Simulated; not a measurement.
Single points with PBE, PAW, spin-restricted, at the geometries given.

Task: Which of them gave these results: gap on the mesh 0.97 eV, pressure -6.6 GPa, largest force 1.18 eV/Å, largest positive Bader charge +2.03 e?
A.
Ta (420 eV, 14×14×14 mesh on the cell that ran, as a rule the primitive one, fermi-dirac 0.0348 eV)
```
Ta
1.0
    -1.63183    1.63183    1.63183
     1.63183   -1.63183    1.63183
     1.63183    1.63183   -1.63183
Ta
1
Direct
  0.00000 0.00000 0.00000
```
B.
B3Ir (420 eV, 10×10×10 mesh on the cell that ran, as a rule the primitive one, fermi-dirac 0.1 eV)
Space group Pm-3m (No. 221). a = 3.252 Å, b = 3.252 Å, c = 3.252 Å, α = 90.00°, β = 90.00°, γ = 90.00°
| atom | site | symmetry | x | y | z |
| --- | --- | --- | --- | --- | --- |
| B | 3c | 4/mm.m | 0.0000 | 0.5000 | 0.5000 |
| Ir | 1a | m-3m | 0.0000 | 0.0000 | 0.0000 |
C.
RuCO3 (420 eV, 7×7×7 mesh on the cell that ran, as a rule the primitive one, methfessel-paxton 0.1207 eV)
```cif
data_structure
_symmetry_space_group_name_H-M 'R-3c:H'
_symmetry_Int_Tables_number 167
_cell_length_a 4.7247
_cell_length_b 4.7247
_cell_length_c 15.0960
_cell_angle_alpha 90.000
_cell_angle_beta 90.000
_cell_angle_gamma 120.000
_cell_volume 291.84
loop_
_atom_site_label
_atom_site_type_symbol
_atom_site_symmetry_multiplicity
_atom_site_Wyckoff_symbol
_atom_site_fract_x
_atom_site_fract_y
_atom_site_fract_z
_atom_site_occupancy
Ru1 Ru 6 b 0.00000 0.00000 0.50000 1
C1 C 6 a 0.33333 0.66667 0.41667 1
O1 O 18 e 0.05343 0.38677 0.41667 1
```

Result: C. The others gave Ta: no gap, 11.2 GPa; B3Ir: no gap, -3.9 GPa.

Origins: Ta, a database entry at a rescaled volume; RuCO3, a known structure type with other elements, at an estimated volume; B3Ir, a known structure type with other elements, at an estimated volume. Caveats for one or more cells: many states at the Fermi level without spin polarisation, so a magnetic state may lie lower; atoms or cell far from equilibrium; an odd or shifted mesh can miss the band edges, so this level's true gap may be smaller.

Time and hardware: 3 timed runs behind this took 9.7 s to 1.7 min of wall time each, on one thread (processor not recorded). The program was a development build.
